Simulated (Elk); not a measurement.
**Co L3-edge absorption of CoO**

```
CELL_PARAMETERS angstrom
-1.50800 1.50800 2.10725
1.50800 -1.50800 2.10725
1.50800 1.50800 -2.10725
ATOMIC_POSITIONS crystal
Co 0.00000 0.00000 0.00000
O 0.50000 0.50000 0.00000
```

Atoms are numbered in the order listed.

Conventional cell: a = 3.016 Å, b = 3.016 Å, c = 4.214 Å, α = 90.00°, β = 90.00°, γ = 90.00°. Co (atom 1) is surrounded by 6 O at 2.11 to 2.13 Å. O (atom 2) has 6 Co at 2.11 to 2.13 Å as nearest neighbours.

The geometry is COD entry 1528838, unchecked; take it as a test cell.

Semilocal functionals without U often leave such compounds metallic or with too small a gap, and the real magnetic order may differ.

Runs of this kind can end on a higher state of the open shell or of the magnetic order, so this needn't be the ground state of the method.

Method: Elk 11.2.3 with local patches, DFT, PBE, all-electron APW+lo, Dirac cores, scalar-relativistic bands with second-variational spin-orbit coupling.

Settings: a Γ-centred 13×13×13 k mesh, Fermi–Dirac smearing of 0.272 eV, R·Kmax = 8 on the mean sphere radius, lmax = 10, spin-polarised from start moments Co1 up, magnetisation along z, ending with a spin moment of 2.66 μB in the cell; no run of a second program bears this one out, and levels, gaps and moments can depend on Elk's basis and start; second-variational spin–orbit splittings of p shells run somewhat low.

The Co 2p shell is put among the bands by a local orbital, and Im ε is summed over dipole transitions between independent particles: no core hole and no many-body shifts, Lorentzian width 0.27 eV, then smoothed by a Gaussian of σ = 0.45 eV. The mean is that of the xx, yy and zz components. Energies count from the threshold (the core level to the lowest empty state), 757 eV on the Kohn–Sham scale; measured edges lie higher. Transitions from the deeper spin–orbit partner start 15.0 eV higher and lie outside the range shown. Heights depend on the basis, and the smearing of the occupations adds weight just under the threshold. Peak positions grow less certain, by 1 to 2 eV, past some 12 eV over an onset, and fine ripples come from the finite k mesh.

(1) Where do the distinct peaks (prominence of 5 units or more within the range shown) of the orientation-averaged spectrum lie (height, with the largest as 100)?

(2) Tabulate the spectrum, scaled to 100 at the maximum of the mean.

Answers

(1) 0.8 eV (100).

(2) 
```
E − threshold (eV)  mean  E ∥ x  E ∥ y  E ∥ z
              -1.5     8      8      8      9
              -0.6    36     34     34     38
               0.3    89     91     91     85
               1.1    99    100    100     97
               2.0    76     74     74     81
               2.9    35     33     33     40
               3.8    10      9      9     10
               4.6     5      4      4      5
               5.5     4      4      4      4
               6.4     4      4      4      4
               7.3     5      5      5      5
               8.1     4      4      4      4
               9.0     5      5      5      5
               9.9     8      8      8      8
              10.8    12     13     13     12
              11.6    15     15     15     15
              12.5    13     13     13     13
              13.4    10     10     10     11
```

The Elk run behind this (2 atoms in its input) needed 32 min of wall time on one thread (processor not recorded).
